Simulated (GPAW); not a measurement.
The system is WO3.

```
W O
1.0
     3.80620    0.00000    0.00000
     0.00000    3.80620    0.00000
     0.00000    0.00000    3.80620
W O
1 3
Cartesian
  0.0000 0.0000 0.0000
  1.9031 0.0000 0.0000
  0.0000 1.9031 0.0000
  0.0000 0.0000 1.9031
```

The cell comes from a database or a generator and needn't be the stable form of this composition.

Base run:

| Item | Value |
| --- | --- |
| Program | GPAW 26.7.0 |
| Functional | PBEsol |
| Potentials or basis | PAW data sets generated in the run's folder for this functional |
| Cutoff | 800 eV |
| Basis | pw |
| k mesh | 7 × 7 × 7 |
| Occupations | fermi-dirac, width 0.05 eV |
| Spin | no spin polarisation |
| Hubbard terms | W d U = 1 eV |

Its results: band gap on the k mesh 0.69 eV, indirect (least direct gap 1.69 eV); pressure -1.5 GPa.

The run is repeated on the same cell with these changes: hubbard terms from W d U = 1 eV to W d U = 4 eV. What comes out?

Band gap on the k mesh 1.02 eV, indirect (least direct gap 2.06 eV); pressure -0.5 GPa.

Caveats: spin-orbit coupling is left out, which moves the levels of the heavy elements.

A k mesh can miss the band edges.

Timing: of two timed runs behind this (PBEsol+U band structure; inputs of 4 atoms), the shorter took 62 s of wall time and the longer 72 s, on one thread of Arm Neoverse V2. The hosts were shared, so the times are rough.
